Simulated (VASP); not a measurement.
Wanted: the native input for a VASP 6.6.1 run.

```
Task                   : single point
Functional             : PBE
Potentials or basis    : VASP PAW PBE potentials, release 64 (Ag, Zn)
Cutoff                 : 520 eV
k mesh                 : 8 × 8 × 8
Occupations            : fermi-dirac, width 0.05 eV
Spin                   : no spin polarisation
Further INCAR settings : ALGO = Normal; EDIFF = 1e-07; NBANDS = 18
```

The structure of ZnAg lies in POSCAR:

```
ZnAg
1.0
    3.1560000000      0.0000000000      0.0000000000
    0.0000000000      3.1560000000      0.0000000000
    0.0000000000      0.0000000000      3.1560000000
Ag Zn
1 1
Direct
    0.0000000000      0.0000000000      0.0000000000
    0.5000000000      0.5000000000      0.5000000000
```

The input as run:

INCAR

```
PREC = Accurate
ENCUT = 520
EDIFF = 1E-7
ISMEAR = -1
SIGMA = 0.05
LREAL = False
LASPH = True
NELM = 80
ALGO = Normal
ISIF = 2
LWAVE = False
LCHARG = False
GGA = PE
NBANDS = 18
```

KPOINTS

```
regular mesh
0
Gamma
  8 8 8
```

Potentials or basis: VASP PAW PBE potentials, release 64 (Ag, Zn).

Launch:

```sh
$ cat potpaw_PBE.64/Ag/POTCAR potpaw_PBE.64/Zn/POTCAR > POTCAR
$ mpirun -np 1 vasp_std > vasp.out
```

Results of the run:

```yaml
Pressure: 3.0 GPa
Band_gap_on_the_k_mesh: none (metal or under the smearing width)
```

It took 8.7 s on 1 thread of Intel(R) Xeon(R) 6975P-C (Granite Rapids), with other jobs on the host, peak memory 0.14 GiB.
